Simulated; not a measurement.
## Where the states of Li₂Ca lie

```cif
data_structure
_symmetry_space_group_name_H-M 'Fd-3m:1'
_symmetry_Int_Tables_number 227
_cell_length_a 8.8560
_cell_length_b 8.8560
_cell_length_c 8.8560
_cell_angle_alpha 90.000
_cell_angle_beta 90.000
_cell_angle_gamma 90.000
_cell_volume 694.56
loop_
_atom_site_label
_atom_site_type_symbol
_atom_site_symmetry_multiplicity
_atom_site_Wyckoff_symbol
_atom_site_fract_x
_atom_site_fract_y
_atom_site_fract_z
_atom_site_occupancy
Li1 Li 16 d 0.12500 0.62500 0.12500 1
Ca1 Ca 8 a 0.50000 0.00000 0.50000 1
```

The runs use the primitive cell with vectors (0.000, 4.428, 4.428), (4.428, 0.000, 4.428), (4.428, 4.428, 0.000) Å, to which the k mesh refers.

The structure is cubic, space group Fd-3m (No. 227). Conventional cell: a = 8.856 Å, b = 8.856 Å, c = 8.856 Å, α = 90.00°, β = 90.00°, γ = 90.00°. Around Li (site symmetry -3m) lie 6 Li at 3.13 Å. Ca (site symmetry -43m) has 12 Li at 3.67 Å and 4 Ca at 3.83 Å as nearest neighbours.

The cell is COD entry 1536964, as deposited and not checked against the literature; nothing was relaxed.

Computed with an electronic-structure code, DFT, PBE, all-electron LAPW, scalar-relativistic.

The runs use a Γ-centred 7×7×7 k mesh, Fermi–Dirac smearing of 0.05 eV, basis error target 1 meV/atom, no spin polarisation.

States per eV and cell, averaged over 0.6 eV, from -4.0 to 0.0 eV, with energies (bin centres) from the Fermi level; empty bins are left out. 

| E (eV) | total |
| --- | --- |
| -3.8 | 0.16 |
| -3.2 | 0.98 |
| -2.6 | 1.63 |
| -2.0 | 1.70 |
| -1.4 | 2.49 |
| -0.8 | 3.29 |
| -0.2 | 3.86 |

Timing: the run behind this (6 atoms in its input) needed 7.7 s of wall time on 2 threads (processor not recorded). The program was a development build.
